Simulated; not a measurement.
## TaS2

```xyz
6
Lattice="3.3140 0.0000 0.0000 -1.6570 2.8700 0.0000 0.0000 0.0000 12.0970" Properties=species:S:1:pos:R:3 pbc="T T T"
Ta    0.0000    0.0000    3.0242
Ta    0.0000    0.0000    9.0727
S     0.0000    1.9133    1.4662
S     1.6570    0.9567    7.5147
S     0.0000    1.9133    4.5823
S     1.6570    0.9567   10.6308
```

Atoms are numbered in the order listed.

The cell is COD entry 9007815, as deposited and not checked against the literature; nothing was relaxed.

No spin–orbit coupling, which matters for the heavy atoms here.

Methods: DFT, PBE, all-electron LAPW, scalar-relativistic; DFT, PBE, PAW with the program's default frozen-core files, scalar-relativistic.

For LAPW: a Γ-centred 7×7×2 k mesh, Fermi–Dirac smearing of 0.01 eV, basis error target 0.5 meV/atom, no spin polarisation; the mesh is coarse along some axis. PAW takes a cutoff of 420 eV at this cell. The runs share mesh, smearing and spin set-up. Values come from LAPW unless marked.

```yaml
Pressure_at_this_cell: 31.3 kbar
Band_gap: "none: bands cross the Fermi level, a metal"
Stress_xx_yy_zz_compression_positive: 2.89, 2.89, 3.59 GPa
Largest_force: 0.104 eV/Å on S3
Density_of_states_at_the_Fermi_level_0.2_eV_bin: 6.94 states/eV per cell
Löwdin_charges_with_0.40_e_of_the_cell_spilling_out_of_the_atomic_basis_so_their_sizes_and_signs_hang_on_that_basis: Ta1 0.56, S3 -0.18 e
Bader_charges_from_the_PAW_run: Ta1 +1.75, S3 -0.88 e
Volume_per_atom: 19.18 Å³
```

Run times: of two timed runs behind this (inputs of 6 atoms), the shorter needed 24 s of wall time and the longer 42 s, on 2 threads of Intel Xeon 6975P-C (Granite Rapids). Launch command: `dft run input.yaml --threads 2 --pin off --max-ram 8192MiB --backend cpu --events-out ev --progress --plain --runs-dir out`. The hosts were shared, so the times are rough. The program was a development build.
